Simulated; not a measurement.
Defect calculation, host Si

The calculation used an electronic-structure code, DFT PBE, scalar-relativistic, plane waves, PAW. (420 eV cutoff, 3×3×3 k-mesh, Gaussian smearing of 0.01 eV, collinear spin in charge 0 alone)

Host crystal, relaxed:

```yaml
crystal:
  lattice:
    - [0.00000, 2.73505, 2.73505]
    - [2.73505, 0.00000, 2.73505]
    - [2.73505, 2.73505, 0.00000]
  atoms:
    - { symbol: Si, position: [0.75000, 0.75000, 0.75000] }
    - { symbol: Si, position: [0.50000, 0.50000, 0.50000] }
```

Supercell of 32 atoms, rows in host cell vectors: -1 3 -1; 3 -1 -1; -1 -1 -1. Atoms relax at the host's cell from a start displaced at random by 0.06 Å near the defect, so other minima may exist. The cell is small, so energies carry finite-size errors of tenths of an eV. The host's Kohn–Sham gap is 0.61 eV. Atoms are taken from and returned to the elements' standard states. Charged cells are corrected for image charges with the computed static dielectric tensor (mean 13.0) and aligned with the host's potential at far atoms (alignment terms reach 0.31 eV; the program doubts the alignment in some charges, where it is up to 0.31 eV). No band-filling term is added, and the Fermi level counts from the host's valence band top.

Starting moments were lost in some runs.

The defect is a foreign atom on a Si site at (0.750, 0.750, 0.750) of the host cell.

| charge | E_f at the valence band top (eV) | over the neutral state (eV) | moment (μB) | largest move (Å) | atoms near the site |
| --- | --- | --- | --- | --- | --- |
| 0 | 1.40 | 0.00 | 0.00 | 0.17 | 2 Si at 2.53 Å, 2 Si at 2.54 Å |
| -1 | 1.64 | 0.24 | 0.00 | 0.16 | 4 Si at 2.53 Å |

Among the charges computed the stable one is 0 at the valence band top, changing to -1 at 0.24 eV. In charge 0 the cell has partly filled bands: a level of the defect may be part filled, the carrier may sit in the host's bands, or levels may cross between the k points, so transitions that involve it are doubtful.

**Question.** Which element is it? Judge by the nearest distance in charge 0 and covalent radii.
A. In
B. Zr
C. Ti
D. Cs
E. Se

**Answer.** A. The nearest neighbour is Si at 2.53 Å, and the summed covalent radii with Si are 3.55 Å for Cs, 2.53 Å for In, 2.31 Å for Se, 2.71 Å for Ti, 2.86 Å for Zr, so In fits best. Bonds can miss such sums by a tenth of an ångström or more.

Cost: 3 runs of about 48 core-minutes in all, on Intel Xeon Processor @ 2.10GHz (Emerald Rapids) (shared hosts).